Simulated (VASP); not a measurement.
Crystal: SbAs.

```
Sb As
1.0
     2.03271    1.17359    3.71659
    -2.03271    1.17359    3.71659
     0.00000   -2.34718    3.71659
Sb As
1 1
Direct
  0.77090 0.77090 0.77090
  0.22910 0.22910 0.22910
```

The cell is a database's computed one.

* Program: VASP 6.6.1
* Task: relaxation of cell and atoms
* Functional: PBE
* Potentials or basis: VASP PAW PBE potentials, release 64 (Sb, As)
* Cutoff: 600 eV
* k mesh: 8 × 8 × 8
* Occupations: fermi-dirac, width 0.05 eV
* Spin: no spin polarisation

At the start: pressure 1.2 GPa; volume 26.60 Å³/atom.

Where does the relaxation end?

Over 9 steps the energy falls by 3.4 meV/atom and the volume is 26.78 Å³/atom (+0.7 %); space group R3m (No. 160, to 0.05 Å).

The path:
```tsv
step	energy change (eV)	largest force (eV/Å)	pressure (GPa)	volume (Å³)
1	0.0000	0.2063	1.25	53.20
2	-0.0029	0.0819	-0.96	54.80
3	-0.0052	0.0290	-0.11	54.15
4	-0.0056	0.0276	-0.09	54.06
5	-0.0065	0.0231	-0.04	53.77
6	-0.0062	0.0152	0.11	53.18
7	-0.0067	0.0210	0.02	53.54
8	-0.0067	0.0208	0.02	53.53
9	-0.0068	0.0095	-0.08	53.55
```

Final structure:
```
Sb As
1.0
     2.05450    1.18617    3.66253
    -2.05450    1.18617    3.66253
     0.00000   -2.37233    3.66253
Sb As
1 1
Direct
  0.76927 0.76927 0.76927
  0.23073 0.23073 0.23073
```

Cost: the PBE cell relaxation behind this (2 atoms in its input) took 1.8 min (wall time) on one MPI rank of Intel Xeon 6975P-C (Granite Rapids). Launch command: `mpirun -np 1 vasp_std > vasp.out`. The host was shared with other jobs, which can slow a run.
